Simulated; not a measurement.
A surface is cut from this relaxed crystal of BiPt:

Space group P6_3/mmc (No. 194). a = 4.428 Å, b = 4.428 Å, c = 5.572 Å, α = 90.00°, β = 90.00°, γ = 120.00°
```csv
atom,site,symmetry,x,y,z
Bi,2c,-6m2,0.3333,0.6667,0.2500
Pt,2a,-3m.,0.0000,0.0000,0.0000
```

Miller indices refer to the conventional cell of P6_3/mmc (No. 194), a = 4.428 Å, b = 4.428 Å, c = 5.572 Å, α = 90.00°, β = 90.00°, γ = 120.00°.

The (100) slab of 9 planes, 10.2 Å thick with 15 Å of vacuum as cut; outer planes Bi (top) and Pt (bottom).

Level of theory: DFT PBE, scalar-relativistic, plane waves, PAW. Settings: cutoff 420 eV, Γ-centred mesh 8×6×1 on the computed 12-atom cell, Gaussian smearing of 0.10 eV; no spin polarisation. The cell repeats along c with a dipole correction in the vacuum.

The slab's inner planes relax by over 3 % too, so it holds no bulk-like region.

Results for the relaxed slab:

```
Surface energy (mean of both faces)   : 0.95 J/m²
Work function                         : 3.97 eV (top), 4.99 eV (bottom)
Dipole of the slab along +c, per cell : 0.14 e·Å
```

Relaxation lowers the energy by 0.152 J/m² a face; the largest move is 0.258 Å.

```tsv
plane (bottom to top)	atoms	spacing to next, bulk (Å)	relaxed (Å)	change (%)
1	Pt2	1.278	0.921	-28.0
2	Bi	1.278	1.462	+14.3
3	Bi	1.278	1.208	-5.5
4	Pt2	1.278	1.256	-1.7
5	Bi	1.278	1.309	+2.4
6	Bi	1.278	1.223	-4.4
7	Pt2	1.278	1.419	+11.0
8	Bi	1.278	0.943	-26.2
9	Bi
```

With no bulk-like middle, the error of these values can't be bounded. Other terminations of this plane can be more stable.

Spin-orbit coupling is left out, which matters for the bands of heavy elements.

Worked out: the slab's 12 atoms lie 2.935 eV above the same atoms in the bulk. Shared over two faces of 24.67 Å² this is 59.5 meV/Å², and 1 eV/Å² is 16.02 J/m², which gives 0.95 J/m². The top two spacings change in opposite senses (-26.2 and +11.0 %). The faces differ by 1.02 eV because the slab carries a dipole: a dipole layer of p per area A shifts the vacuum level by e·p/(ε0·A) = 180.95 V·Å × 0.1395 e·Å / 24.67 Å² = 1.02 eV.

Both faces contract strongly at the outermost spacing and expand at the next, although one ends in Pt and the other in Bi. The shared pattern suggests that lost coordination, more than the identity of the outer element, drives the relaxation: surface atoms strengthen their remaining bonds, and electron density smooths over the open face, drawing the outer plane inward. The percentages look dramatic partly because the planes are closely spaced; bonds inclined to the surface change proportionally less in length than the spacing does.

The work function does depend on the termination, at 3.97 eV on the Bi face and 4.99 eV on the Pt face. This order fits the higher electronegativity of Pt: slightly positive Bi outermost gives a surface dipole that eases electron escape, while Pt outermost opposes it. The slab dipole expresses this difference between the faces and is no evidence of bulk polarisation, which a metal can't sustain. The mean surface energy doesn't show which of the two faces is cheaper to form.

Wall times, where recorded: PBE cell relaxation (4 atoms), 22 s; PBE single point (2 runs, 4 to 12 atoms), 7.2 to 62 s each; PBE relaxation (12 atoms), 5.1 min. They ran on 4 threads of Arm Neoverse V1. Launch command: `dft run input.yaml --threads 4 --pin off --max-ram 10240MiB --backend cpu --events-out ev --progress --plain --runs-dir out`. Each time covers all that its run computed. The hosts were shared, and the program was a development build.
